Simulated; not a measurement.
LaH3: Sc on a La site

Computed with a plane-wave PAW code (scalar-relativistic, PAW set soft_2): PBEsol, no spin polarisation, 420 eV cutoff, k-mesh 4×4×4.

The relaxed host crystal (no gap at this level of theory):

```
H La
1.0
    -1.94142    1.94142    2.75924
     1.94142   -1.94142    2.75924
     1.94142    1.94142   -2.75924
H La
3 1
Direct
  0.75000 0.25000 0.50000
  0.25000 0.75000 0.50000
  0.50000 0.50000 0.00000
  0.00000 0.00000 0.00000
```

Supercell of 32 atoms, rows of the matrix [[0,-2,-2],[-2,0,-2],[2,2,2]] times the cell vectors; Sc on a La site at (0.000, 0.000, 0.000) in fractions of the cell above. Atoms are relaxed at the host's cell. The cell loses 1 of its 8 La, so this is a heavily doped crystal.

Distances from the Sc atom (Å), by shell of the perfect crystal:

| shell | perfect crystal | relaxed, charge 0 |
| --- | --- | --- |
| 8 H | 2.38 | 2.16 |

```tsv
charge	gap of the cell on the mesh (eV)
0	0.00
```

Formation energy of the neutral defect: 1.12 eV, taking atoms from and to the elements' standard states (no corrections for gases), so it belongs to those chemical potentials alone.

Relaxed cell at charge 0:

```
LaH3 Sc_La charge 0
1.0
    -7.7657    0.0000    0.0000
     0.0000   -7.7657    0.0000
     3.8828    3.8828    5.5185
H Sc La
24 1 7
Direct
  0.6135 0.3873 0.2270
  0.1265 0.3802 0.2531
  0.6135 0.8397 0.2270
  0.6127 0.3865 0.7730
  0.1265 0.8729 0.2531
  0.1603 0.3865 0.7730
  0.6198 0.8735 0.7469
  0.1271 0.8735 0.7469
  0.3873 0.6135 0.2270
  0.8397 0.6135 0.2270
  0.3802 0.1265 0.2531
  0.3865 0.6127 0.7730
  0.8729 0.1265 0.2531
  0.8735 0.6198 0.7469
  0.3865 0.1603 0.7730
  0.8735 0.1271 0.7469
  0.7620 0.7620 0.5240
  0.2500 0.7500 0.5000
  0.7500 0.2500 0.5000
  0.7604 0.7604 0.0000
  0.2380 0.2380 0.4760
  0.2396 0.7604 0.0000
  0.7604 0.2396 0.0000
  0.2396 0.2396 0.0000
  0.5000 0.5000 0.0000
  0.0000 0.5000 0.0000
  0.5000 0.0000 0.0000
  0.5000 0.5000 0.5000
  0.0000 0.0000 0.0000
  0.0000 0.5000 0.5000
  0.5000 0.0000 0.5000
  0.0000 0.0000 0.5000
```

Caveats: small supercell, so energies and levels can be off by tenths of an eV; the atoms kept the symmetry of the start, so a distorted state could lie lower.

Wall-clock times, where recorded: PBEsol single point (32 atoms), 6.5 s; PBEsol cell relaxation (4 atoms), 11 s; PBEsol relaxation (32 atoms), 23 s. They ran on 8 threads of Intel Xeon Platinum 8488C (Sapphire Rapids). Launch command: `dft run input.yaml --threads 8 --pin off --max-ram 14336MiB --backend cpu --events-out ev --progress --plain --runs-dir out`. The times give a sense of scale, and aren't a controlled comparison. The machines were shared, so the times are rough. The program was a development build.
